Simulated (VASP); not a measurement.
The system is RuN.

```
Ru N
1.0
     3.22743    0.00000    0.00000
     1.61371    2.79504    0.00000
     1.61371    0.93168    2.63518
Ru N
1 1
Direct
  0.00136 0.01346 0.00111
  0.25967 0.24936 0.25081
```

The cell comes from a database or a generator and needn't be the stable form of this composition.

The cell isn't the ideal one: atoms moved at random, drawn with an rms of 0.05 Å.

| Item | Value |
| --- | --- |
| Program | VASP 6.6.1 |
| Task | relaxation of the atoms |
| Functional | LDA |
| Potentials or basis | VASP PAW LDA potentials, release 54 (Ru_pv, N) |
| Cutoff | 520 eV |
| k mesh | 10 × 10 × 10 |
| Occupations | gaussian, width 0.05 eV |
| Spin | no spin polarisation |

At the start: pressure -15.7 GPa; volume 11.89 Å³/atom.

Question: Where does the relaxation end?

Answer: Over 4 steps the energy falls by 4.3 meV/atom; space group F-43m (No. 216, to 0.05 Å).

Step by step:
| step | energy change (eV) | largest force (eV/Å) | pressure (GPa) |
| --- | --- | --- | --- |
| 1 | 0.0000 | 0.4200 | -15.68 |
| 2 | -0.0086 | 0.0171 | -15.84 |
| 3 | -0.0086 | 0.0154 | -15.85 |
| 4 | -0.0086 | 0.0051 | -15.83 |

Final structure:
```xyz
2
Lattice="3.2274 0.0000 0.0000 1.6137 2.7950 0.0000 1.6137 0.9317 2.6352" Properties=species:S:1:pos:R:3 pbc="T T T"
Ru    0.0296    0.0189    0.0026
N     1.6434    0.9504    0.6612
```

Timing: the LDA relaxation behind this (2 atoms in its input) needed 2.1 min on one MPI rank of Intel Xeon Platinum 8488C (Sapphire Rapids). The host was shared with other jobs.
